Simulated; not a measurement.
## LiCNO: pressure against displacement

Results calculated with an electronic-structure code, not measured. All atoms of one element of a crystal moved along a line, all else fixed, by plane-wave density functional theory with PAW datasets, free energies less that of the undisturbed cell, pressure positive in compression; scalar-relativistic.

The cell before atoms are moved (space group R3m, No. 160):
```
CELL_PARAMETERS angstrom
1.64400 0.94920 4.76210
-1.64400 0.94920 4.76210
0.00000 -1.89830 4.76210
ATOMIC_POSITIONS crystal
Li 0.00530 0.00530 0.00530
C 0.49750 0.49750 0.49750
N 0.41400 0.41400 0.41400
O 0.58330 0.58330 0.58330
```

Settings of every row: functional LDA; dispersion none; spin none; wave cutoff 420 eV; k mesh 9x9x9; occupations gaussian; smearing width 0.05 eV; k shift 0x0x0; start as given; moved element N; direction 0, 0, 1 Cartesian unit vector.

Limits: atoms far too close at some points of the scan; odd k mesh can miss points on the zone edge; reference crystal is not relaxed; the cell comes from a prototype or a list of computed structures and needn't be the stable phase.

| row | displacement (Å) | pressure (GPa) | energy change (eV a cell) | force along direction (eV/Å summed over the moved atoms) |
| --- | --- | --- | --- | --- |
| 1 | -0.2 | -21.493 | 1.3294 | 10.25 |
| 2 | -0.15 | ? | ? | ? |
| 3 | -0.1 | -16.207 | 0.4313 | 7.25 |
| 4 | -0.05 | -11.877 | 0.1331 | 4.51 |
| 5 | 0 | -6.136 | 0 | 0.60 |
| 6 | 0.05 | 1.277 | 0.0982 | -4.81 |
| 7 | 0.1 | 10.683 | 0.5134 | -12.17 |
| 8 | 0.15 | 22.485 | 1.3573 | -22.08 |
| 9 | 0.175 | 29.444 | 1.9843 | -28.23 |
| 10 | 0.2 | 37.207 | 2.7771 | -35.36 |

Question: what pressure should row 2 give?

Worked fit of pressure. Take t = displacement, in Å. The shown rows have t = -0.2, -0.1, -0.05, 0, 0.05, 0.1, 0.15, 0.175, 0.2. Least squares give pressure = −6.2455 + 142.8967 × t + 348.784 × t² GPa; a straight line predicts inner rows, each left out in turn, worse (root mean square 4.7 against 0.75 GPa). The rows lie off it by -0.620, 0.840, 0.641, 0.109, -0.494, -0.849, -0.552, 0.001, 0.922 (root mean square 0.64 GPa), a smooth pattern that one more power would take up: the form is only approximate. The withheld row has t = -0.15, so the fit gives −6.2455 + 142.8967 × (-0.15) + 348.784 × (-0.15)² = -19.832 GPa.

The calculation gave -19.348 GPa. The fit lies 0.484 GPa (2.5 % of the value, 0.82 % of the column's range) below it; its largest miss of a shown row is 0.922 GPa.

The other values of row 2: energy change 0.8433 eV a cell; force along direction 9.10 eV/Å summed over the moved atoms.
